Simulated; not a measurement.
## Be₄Si₂H₂O₉: do the settings matter for the field gradients?

Cell: a structure deposited in the COD, its atoms then relaxed with PBE in this cell.

```cif
data_Be4Si2H2O9
_symmetry_space_group_name_H-M 'Cmc2_1'
_symmetry_Int_Tables_number 36
_cell_length_a 8.7135
_cell_length_b 15.2680
_cell_length_c 4.5683
_cell_angle_alpha 90.000
_cell_angle_beta 90.000
_cell_angle_gamma 90.000
loop_
_atom_site_label
_atom_site_type_symbol
_atom_site_symmetry_multiplicity
_atom_site_Wyckoff_symbol
_atom_site_fract_x
_atom_site_fract_y
_atom_site_fract_z
Be1 Be 8 b 0.8285 0.0535 0.8443
Be5 Be 8 b 0.6730 0.2209 0.8495
Si Si 8 b 0.6747 0.1136 0.3481
H13 H 4 a 0.5000 0.6984 0.5682
H15 H 4 a 0.5000 0.3651 0.5560
O17 O 8 b 0.7081 0.1242 0.9972
O21 O 8 b 0.7938 0.0428 0.4936
O25 O 8 b 0.7049 0.2098 0.4988
O29 O 4 a 0.5000 0.0818 0.4139
O31 O 4 a 0.5000 0.2583 0.9110
O33 O 4 a 0.5000 0.5914 0.8998
```

One atom of each set is listed; the run and its k-mesh use a cell of 34 atoms with edges of 8.79, 8.79, 4.57 Å.

Reference run. Computed with an electronic-structure code: DFT, PBE, plane waves and PAW, scalar-relativistic, 420 eV cutoff, Γ-centred 3×3×5 k-points, Fermi–Dirac smearing 0.02 eV.

Question: The input is changed as follows: `hamiltonian.xc`: pbe → rpbe. What happens to V_zz (10²¹ V/m²) and η?

Answer: 

| site | V_zz reference | η reference | V_zz changed | η changed |
| --- | --- | --- | --- | --- |
| Be1 | -0.20 | 0.52 | -0.20 | 0.52 |
| Be5 | -0.15 | 0.57 | -0.15 | 0.57 |
| Si | 0.45 | 0.45 | 0.46 | 0.45 |
| H13 | 3.87 | 0.08 | 3.87 | 0.08 |
| H15 | 3.96 | 0.08 | 3.96 | 0.08 |
| O17 | -6.46 | 0.69 | -6.56 | 0.69 |
| O21 | -6.27 | 0.80 | -6.37 | 0.79 |
| O25 | -6.13 | 0.75 | -6.24 | 0.74 |
| O29 | 8.82 | 0.25 | 8.93 | 0.26 |
| O31 | 11.36 | 0.59 | 11.68 | 0.60 |
| O33 | 11.66 | 0.57 | 11.99 | 0.58 |

The largest change of V_zz is on O33, from 11.66 to 11.99. In per cent, |V_zz| changes by 0 on H, +1 to +3 on O (all sites that start above 0.5). Its pressure is 6 GPa, against 2 GPa in the reference run.

Of two timed runs behind this (inputs of 34 atoms), the shorter took 44 s of wall time and the longer 2.7 min, on one thread of Intel Xeon Platinum 8488C (Sapphire Rapids). Launch command: `dft run input.yaml --threads 1 --pin off --max-ram 3072MiB --backend cpu --events-out ev --progress --plain --runs-dir out`. The hosts were shared, so the times are rough. The program was a development build.
